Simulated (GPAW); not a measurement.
# SrNbO3 (Pm-3m) in GPAW: single point with PBEsol

Aim: the single point of SrNbO3 with PBEsol.

All numbers are computed with GPAW 26.7.0; they aren't measurements. Logs are shortened: lines on timing, memory, paths and dates and some standing lists are left out, and cuts for length are marked. The log counts tension as positive stress, the text compression.

## 1. The undisturbed crystal

The structure is cubic, space group Pm-3m (No. 221). Conventional cell: a = 4.070 Å, b = 4.070 Å, c = 4.070 Å, α = 90.00°, β = 90.00°, γ = 90.00°. Nb (site symmetry m-3m) is surrounded by 6 O at 2.03 Å. Around Sr (site symmetry m-3m) lie 12 O at 2.88 Å. O (site symmetry 4/mmm) has 2 Nb at 2.03 Å as nearest neighbours.

The cell comes from a database or a generator and needn't be the stable form of this composition.

## 2. Single point, PBEsol (atoms moved at random, drawn with an rms of 0.05 Å)

run.py reads:

```python
from ase import Atoms
from ase.dft.bandgap import bandgap
from ase.io import write
from ase.units import GPa
from ase.parallel import parprint
from gpaw import GPAW, PW, setup_paths

setup_paths.insert(0, '.')

atoms = Atoms(['Nb', 'Sr', 'O', 'O', 'O'],
              cell=[[4.0696897567, 0.0, 0.0],
                    [0.0, 4.0696897567, 0.0],
                    [0.0, 0.0, 4.0696897567]],
              scaled_positions=[[0.000852, -0.009353, 0.006492],
                                [0.500788, 0.515094, 0.495185],
                                [0.509534, -0.015036, 0.004498],
                                [-0.005743, -0.002165, 0.503319],
                                [-0.01634, 0.500679, -0.011323]],
              pbc=True)

calc = GPAW(mode=PW(800),
            xc='PBEsol',
            kpts={'size': (7, 7, 7), 'gamma': True},
            occupations={'name': 'fermi-dirac', 'width': 0.05},
            nbands=37,
            convergence={'density': 1e-05, 'energy': 1e-05},
            maxiter=150,
            txt='gpaw.txt')
atoms.calc = calc
energy = atoms.get_potential_energy()
forces = atoms.get_forces()
stress = atoms.get_stress()
calc.write('gs.gpw')
write('result.traj', atoms)
parprint(f'Energy: {energy:.6f} eV')
parprint('Forces (eV/A):')
parprint(forces.round(4))
parprint('Stress (GPa):', (stress / GPa).round(3))
parprint('Fermi level:', round(calc.get_fermi_level(), 4), 'eV')
parprint(f'Gap: {bandgap(calc)[0]:.4f} eV, direct: {bandgap(calc, direct=True)[0]:.4f} eV')
```

Potentials or basis: PAW data sets generated in the run's folder for this functional, pw.

Run with:

```bash
> gpaw-setup -f PBEsol Nb O Sr
> OMP_NUM_THREADS=1 mpirun -n 4 gpaw python run.py
```

gpaw.txt:

```text
__  _  _
 | _ |_)|_||  |
 |__||  | ||/\| - 26.7.0

Input parameters:
  mode=PW(ecut=800.0),
  convergence={'density': 1e-05, 'energy': 1e-05},
  kpts=MonkhorstPack(size=(7, 7, 7), gamma=True),
  maxiter=150,
  nbands=37,
  occupations=Occupations(name='fermi-dirac', width=0.05),
  xc=XC(name='PBEsol')

Diagonalizing LCAO Hamiltonian
Converting LCAO to pw mode
   .---------.
  /|        O|
 * |         O
 | |   Sr    |
 | |         |
 | Nb---O----.
 |/         /
 *---------*

Atoms  # Å, Bohr magnetons
|   | symbol |         x |         y |         z |    initial magnetic moments |
|---|--------|-----------|-----------|-----------|-----------------------------|
| 0 |     Nb |  0.003467 | -0.038064 |  0.026420 | ( 0.0000,  0.0000,  0.0000) |
| 1 |     Sr |  2.038052 |  2.096273 |  2.015249 | ( 0.0000,  0.0000,  0.0000) |
| 2 |      O |  2.073645 | -0.061192 |  0.018305 | ( 0.0000,  0.0000,  0.0000) |
| 3 |      O | -0.023372 | -0.008811 |  2.048352 | ( 0.0000,  0.0000,  0.0000) |
| 4 |      O | -0.066499 |  2.037608 | -0.046081 | ( 0.0000,  0.0000,  0.0000) |

Unit cell  # Å
| periodic |        x |        y |        z |  lengths |    angles |
|----------|----------|----------|----------|----------|-----------|
|      yes | 4.069690 | 0.000000 | 0.000000 | 4.069690 | 90.000000 |
|      yes | 0.000000 | 4.069690 | 0.000000 | 4.069690 | 90.000000 |
|      yes | 0.000000 | 0.000000 | 4.069690 | 4.069690 | 90.000000 |

Number of symmetries: 1
Symmetry operations  # r_c * U_cc + t_c -> r_c
|   | kind |            matrix            |
|---|------|------------------------------|
| 0 |  E   |  1, 0, 0,  0, 1, 0,  0, 0, 1 |

BZ-sampling:
  Number of BZ points: 343
  Number of IBZ points: 172

  Monkhorst-Pack size: [7, 7, 7]
  Monkhorst-Pack shift: [0, 0, 0]

K-points  # in reciprocal-cell coordinates
|     |                                coordinates |     weight |
|-----|--------------------------------------------|------------|
|   0 | (  0.00000000,   0.00000000,   0.00000000) | 0.00291545 |
|   1 | (  0.00000000,   0.00000000,   0.14285714) | 0.00583090 |
|   2 | (  0.00000000,   0.00000000,   0.28571429) | 0.00583090 |
|   3 | (  0.00000000,   0.00000000,   0.42857143) | 0.00583090 |
|   4 | (  0.00000000,   0.14285714,  -0.42857143) | 0.00583090 |
|   5 | (  0.00000000,   0.14285714,  -0.28571429) | 0.00583090 |
|   6 | (  0.00000000,   0.14285714,  -0.14285714) | 0.00583090 |
|   7 | (  0.00000000,   0.14285714,   0.00000000) | 0.00583090 |
|   8 | (  0.00000000,   0.14285714,   0.14285714) | 0.00583090 |
|   9 | (  0.00000000,   0.14285714,   0.28571429) | 0.00583090 |
| ... |                                            |            |
| 171 | (  0.42857143,   0.42857143,   0.42857143) | 0.00583090 |

Plane wave coefficients: 3485
Cutoff: 800.0 eV

Spin-components: 1 (collinear spins)
Bands:           37
Projectors:      26
Spin-degeneracy: 2
Datatype:        complex128

Parallelization:
  kpt:    4
  domain: 1
  band:   1

Density:
  Valence electrons: 41.0
  Components: 1
  Grid points: [27 27 27]
  Charge: 0.0  # |e|

Potential:
  Grid points: [27 27 27]

species:
  Nb:
    name:    Niobium
    Z:       41.0
    valence: 13
    core:    28
    charge:  0.0  # [|e|]
    compensation charges:
      type: gauss
      rc: 0.40  # [Å]
      lmax: 2
    cutoffs:
      filter: 2.35  # [Å]
      core: 1.51  # [Å]
    projectors
    | kind |    occ | energy [eV] | rcut [Å] |
    |------|--------|-------------|----------|
    |   4s |  2.000 |     -58.318 |    1.323 |
    |   5s |  1.000 |      -4.011 |    1.323 |
    |   4p |  6.000 |     -34.497 |    1.323 |
    |   5p |  0.000 |      -1.086 |    1.323 |
    |   4d |  4.000 |      -3.056 |    1.244 |
    |    d |        |      24.155 |    1.244 |

    Using partial waves for Nb as LCAO basis

  Sr:
    name:    Strontium
    Z:       38.0
    valence: 10
    core:    28
    charge:  0.0  # [|e|]
    compensation charges:
      type: gauss
      rc: 0.40  # [Å]
      lmax: 2
    cutoffs:
      filter: 2.39  # [Å]
      core: 1.85  # [Å]
    projectors
    | kind |    occ | energy [eV] | rcut [Å] |
    |------|--------|-------------|----------|
    |   4s |  2.000 |     -40.857 |    1.291 |
    |   5s |  2.000 |      -3.535 |    1.291 |
    |   4p |  6.000 |     -22.811 |    1.291 |
    |    p |        |       4.401 |    1.291 |
    |    d |        |       0.000 |    1.254 |

    Using partial waves for Sr as LCAO basis

  O:
    name:    Oxygen
    Z:       8.0
    valence: 6
    core:    2
    charge:  0.0  # [|e|]
    compensation charges:
      type: gauss
      rc: 0.21  # [Å]
      lmax: 2
    cutoffs:
      filter: 1.17  # [Å]
      core: 0.83  # [Å]
    projectors
    | kind |    occ | energy [eV] | rcut [Å] |
    |------|--------|-------------|----------|
    |   2s |  2.000 |     -23.808 |    0.688 |
    |   2p |  4.000 |      -8.972 |    0.598 |
    |    s |        |       3.404 |    0.688 |
    |    p |        |      18.239 |    0.598 |
    |    d |        |       0.000 |    0.619 |

    Using partial waves for O as LCAO basis

Reference energy: -196395.098453  # eV

eigensolver:
  PPCG
  Converge bands: occupied
  niter=2

density mixing:
  MSR1-Mixer
  Pratt-step length: 0.05
  Maximum mixing coefficient: 0.75
  Old densities: 10
  SVD Regularization: 0.005
  Good broyden scale: 1.0
  Trust region scale: 1.0
  Backstep threshold: 4.0
  History deletion threshold: 6.0
  Fourier metric: weight=20.0, sigma=0.015

occupation numbers:
  Fermi-Dirac:
    width: 0.0500  # eV

poisson solver:
  ecut: 6400.0  # eV

xc functional:
  name: PBEsol with 2 nearest neighbor stencil

convergence criteria:
- Maximum integral of absolute [dens]ity change: 1e-05 electrons / valence electron
- Maximum [total energy] change in last 3 cyles: 1e-05 eV / valence electron
- Maximum integral of absolute [eigenst]ate change: 4e-08 eV^2 / valence electron
maximum number of iterations: 150

SCF iterations
|iter     | |      energy | eigst |  dens |
|---------|-|-------------|-------|-------|
|iter:   1| |  -49.499052 | +0.38 |       |
|iter:   2| |  -47.948075 | -1.29 | -0.87 |
|iter:   3| |  -43.921431 | -0.78 | -0.94 |
|iter:   4| |  -43.870981 | -2.76 | -1.53 |
|iter:   5| |  -43.865350 | -3.26 | -1.74 |
|iter:   6| |  -43.866055 | -4.50 | -2.42 |
|iter:   7| |  -43.866126 | -5.20 | -3.03 |
|iter:   8| |  -43.866086c| -5.71 | -3.35 |
|iter:   9| |  -43.866089c| -7.19 | -3.76 |
|iter:  10| |  -43.866090c| -8.09c| -4.35 |
|iter:  11| |  -43.866090c| -8.43c| -5.19c|

Converged in 11 steps
Energy contributions relative to reference atoms: (reference = -196395.098453)

Energy contributions:
  Kinetic:          23.842445
  Coulomb:         -32.066638
  Zero:              0.066940
  External:          0.000000
  Xc:              -35.704224
  Entropy:          -0.009227
  Spinorbit:         0.000000
  ----------------------------
  Free energy:     -43.870703
  Extrapolated:    -43.866090

dipole moment: (5.825640, 35.612404, -15.199392)  # |e|*Ang

Fermi level: 9.356
Eigenvalues  # (at kpt = [0.000, 0.000, 0.000])
| band index |      eig [eV] | occ [0-2] |
|------------|---------------|-----------|
|          0 |       -47.189 |     2.000 |
|        ... |               |           |
|         15 |         4.847 |     2.000 |
|         16 |         4.865 |     2.000 |
|         17 |         5.443 |     2.000 |
|         18 |         5.485 |     2.000 |
|         19 |         5.504 |     2.000 |
|         20 |         8.275 |     2.000 |
[... 8 lines left out ...]
|         29 |        14.387 |     0.000 |
|         30 |        14.412 |     0.000 |
|        ... |               |           |
|         36 |        25.365 |     0.000 |

No gap
No difference between direct/indirect transitions

Forces  # eV/Ang
|        x |        y |        z |
|----------|----------|----------|
| -0.08165 |  0.59410 | -0.53627 |  # Nb   0
|  0.08896 | -0.12380 |  0.12047 |  # Sr   1
| -0.83096 |  0.17223 |  0.08152 |  # O    2
|  0.30291 | -0.09991 | -0.07304 |  # O    3
|  0.52077 | -0.54234 |  0.40699 |  # O    4

Stress tensor  # eV/Ang^3
|        x |        y |        z |
|----------|----------|----------|
| 0.044813 | 0.000494 | 0.000113 |
| 0.000494 | 0.043822 | 0.000427 |
| 0.000113 | 0.000427 | 0.045844 |

# Writing to gs.gpw (mode='')
```

stdout:

```text
Energy: -43.866090 eV
Forces (eV/A):
[[-0.0816  0.5941 -0.5363]
 [ 0.089  -0.1238  0.1205]
 [-0.831   0.1722  0.0815]
 [ 0.3029 -0.0999 -0.073 ]
 [ 0.5208 -0.5423  0.407 ]]
Stress (GPa): [7.18  7.021 7.345 0.068 0.018 0.079]
Fermi level: 9.356 eV
Gap: 0.0000 eV, direct: 0.0000 eV
```

Run time: 97 s. Hardware: 4 MPI ranks of Arm Neoverse V2, shared host; peak memory 0.32 GiB.

What came out:

* Free energy: -43.8707 eV
* Pressure: -7.2 GPa
* Largest force: 0.855 eV/Å
* Band gap on the k mesh: none (metal or under the smearing width)

Forces in eV/Å, atoms in the order of the input:
```
Nb  -0.082  0.594 -0.536
Sr   0.089 -0.124  0.120
O   -0.831  0.172  0.082
O    0.303 -0.100 -0.073
O    0.521 -0.542  0.407
```

Levels at points of the mesh, in eV from the Fermi level:
```
           k point  band 17  band 18  band 19  band 20  band 21  band 22  band 23  band 24
(0.00, 0.00, 0.00)    -4.49    -3.91    -3.87    -3.85    -1.08    -1.06    -0.97     1.59
```

Caveat: an odd number of electrons without spin polarisation forces a metal; a magnetic or distorted state may lie lower.
